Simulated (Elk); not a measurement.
PbS (Galena) under changes of volume

One of the cells (26.086 Å³/atom); the others are scaled copies at fixed shape and fractional positions:

```
Pb S
1.0
     0.00000    2.96575    2.96575
     2.96575    0.00000    2.96575
     2.96575    2.96575    0.00000
Pb S
1 1
Direct
  0.00000 0.00000 0.00000
  0.50000 0.50000 0.50000
```

| Property | Result |
| --- | --- |
| Program | Elk 11.2.3 (patched build) |
| Functional | PBE |
| Potentials or basis | APW+lo light |
| rgkmax | 7 |
| k mesh | 8 × 8 × 8 |
| Occupations | fermi-dirac, width 0.05 eV |
| Spin | no spin polarisation |

```tsv
volume (Å³/atom)	energy over the lowest point (meV/atom)	gap on the mesh (eV)
24.521	46.64	0.11
25.042	28.73	0.20
25.564	?	?
26.086	5.58	0.36
26.607	1.39	0.43
27.129	0.00	0.49
27.651	1.64	0.55
```

Q: What does the run at 25.564 Å³/atom give?

A: Energy over the lowest point 15.18 meV/atom; gap on the mesh 0.28 eV.

Worked out: A Birch-Murnaghan fit of order 3 (a polynomial in V^(-2/3)) to the other rows has its minimum at 27.07 Å³/atom with B0 = V·E''(V) = 52 GPa and B' = 4.5. It gives 15.01 meV/atom at 25.564 Å³/atom, against the run's 15.18. A parabola through the other rows of the gap, of slope 3.9 eV per unit of ln V (its deformation potential) there, gives 0.28 eV, against the run's 0.28.

Energies are extrapolated to zero smearing.

Caveats: the basis is light, so values aren't converged; spin-orbit coupling is left out, which as a rule narrows the gap of such compounds by several tenths of an eV; some core charge leaks from the spheres.

A mesh can miss the band edges.

Timing: 7 timed runs behind this (PBE equation of state; inputs of 2 atoms) took 10 s of wall time each, on 4 threads of Arm Neoverse N1. Launch command: `OMP_NUM_THREADS=4 elk`. The hosts were shared, so the times are rough.
